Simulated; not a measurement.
## Density of states of KSnSb

```
K Sn Sb
1.0
     4.35000    0.00000    0.00000
    -2.17500    3.76721    0.00000
     0.00000    0.00000   13.14100
K Sn Sb
2 2 2
Cartesian
  0.0000 2.5115 9.2224
  2.1750 1.2557 2.6519
  0.0000 0.0000 0.0000
  0.0000 0.0000 6.5705
  0.0000 2.5115 5.1552
  2.1750 1.2557 11.7257
```

The cell is COD entry 1008470, as deposited and not checked against the literature; nothing was relaxed.

Spin–orbit coupling is left out, though it moves levels of the heavy atoms by tenths of an eV or more.

All numbers below come from an electronic-structure code, DFT, PBE, all-electron LAPW, scalar-relativistic.

Sampling and basis: a Γ-centred 7×7×2 k mesh, Fermi–Dirac smearing of 0.08 eV, basis error target 1 meV/atom, no spin polarisation.

Question: Which of the resolved shells contributes most in the top eV of the valence band?

Answer: Sb 5p, with 50 % of all states there; Sn 5p follows with 34 %.

Question: Tabulate the density of states.

Answer: States per eV and cell, averaged over 0.6 eV, from -5.8 to 3.6 eV, with energies (bin centres) from the valence-band top; empty bins are left out. The partial columns, the largest 4 alone, are projections on Löwdin-orthogonalised atomic shells (those that the program's projection atoms carry: the occupied ones and, for some elements, an empty d or f shell; other empty shells have no column), summed over atoms of an element. Weights on diffuse s and p shells depend on that basis and aren't pure angular character.
```csv
E (eV),total,Sb 5p,Sn 5p,K 4s,Sn 5s
-5.6,1.65,0.31,0.13,0.10,0.71
-3.2,4.56,2.36,1.75,0.14,0.14
-2.6,3.55,2.04,1.24,0.09,0.06
-2.0,3.26,1.91,1.18,0.06,0.04
-1.4,5.13,2.34,2.05,0.19,0.35
-0.8,3.16,1.53,1.11,0.26,0.14
-0.2,0.34,0.17,0.11,0.01,0.03
0.4,0.05,0.01,0.02,0.01,0.01
1.0,3.09,0.82,1.12,0.41,0.23
1.6,3.79,1.20,1.29,0.44,0.22
2.2,5.88,1.35,2.27,0.53,0.25
2.8,6.92,1.67,2.88,0.31,0.14
3.4,3.87,0.50,0.80,0.37,0.03
```

Timing: the run behind this (6 atoms in its input) needed 57 s on 2 threads (processor not recorded). The program was a development build.
